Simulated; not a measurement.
RbAu, DFT, PBEsol, all-electron LAPW, scalar-relativistic, run on 1 thread of Intel(R) Xeon(R) Platinum 8488C (Sapphire Rapids) on a shared host.

The structure is an experimental refinement, used without relaxation. The listed cell was then made from it by scaling, straining or moving an atom.

Command: `dft run input.yaml --threads 1 --pin off --max-ram 3072MiB --backend cpu --events-out ev --progress --plain --runs-dir out`

```yaml
crystal:
  lattice:
    - [4.098, -0.02049, -0.02049]
    - [-0.02049, 4.098, -0.02049]
    - [-0.02049, -0.02049, 4.098]
  atoms:
    - { symbol: Rb, position: [0.5, 0.5, 0.5] }
    - { symbol: Au, position: [0.0, 0.0, 0.0] }
kpoints:
  mp_grid: { grid: [9, 9, 9] }
  band_path:
    path:
      - [0.0, 0.0, 0.0]
      - [0.5, 0.0, 0.0]
      - [0.5, -0.5, 0.5]
      - [0.4901240068, -0.5098759932, 0.4901240068]
      - [0.4901240068, 0.4901240068, 0.4901240068]
      - [0.0, 0.0, 0.0]
      - [0.5, -0.5, 0.0]
    npoints: 5
scf:
  occupations: { method: fermi_dirac, width: 0.05 }
hamiltonian:
  xc: pbesol
  pseudopotentials: { kind: all_electron, lapw: { basis_error: 0.001 } }
output:
  forces: true
  stress: true
  eigenvalues: true
```

**Question.** How large is the problem that the program sets up?

**Answer.** 85 irreducible k-points, 251 plane waves at Γ, 35 bands.

**Question.** About how long does it take, and how much memory does it use?

**Answer.** 16 s of wall time for 9 SCF iterations, with a peak of 0.45 GiB. Times on shared machines scatter by tens of per cent.
